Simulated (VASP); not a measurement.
HfS2:

```
Hf S
1.0
     3.63966    0.00000    0.00000
    -1.81983    3.15204    0.00000
     0.00000    0.00000    6.05556
Hf S
1 2
Direct
  0.00000 0.00000 0.00000
  0.33333 0.66667 0.23605
  0.66667 0.33333 0.76395
```

The cell is a database's computed one.

Base run:

* Program: VASP 6.6.1
* Functional: PBE
* Potentials or basis: VASP PAW PBE potentials, release 64 (Hf_pv, S)
* Cutoff: 520 eV
* k mesh: 8 × 8 × 5
* Occupations: fermi-dirac, width 0.05 eV
* Spin: no spin polarisation

Its results: band gap on the k mesh 1.22 eV, indirect (least direct gap 1.93 eV).

The run is repeated on the same cell with these changes: functional from PBE to PBEsol; further incar settings from ALGO = Normal; EDIFF = 1e-06 to ALGO = Fast; EDIFF = 1e-07. What comes out?

Band gap on the k mesh 1.13 eV, indirect (least direct gap 1.85 eV).

Caveats: spin-orbit coupling is left out, which moves the levels of the heavy elements.

Wall time of the runs with 3 atoms in the input: PBE band structure, 2.2 min; PBEsol band structure, 2.3 min. They ran on one MPI rank of Intel Xeon Platinum 8488C (Sapphire Rapids). Each time covers all that its run computed. The hosts were shared with other jobs, which can slow a run.
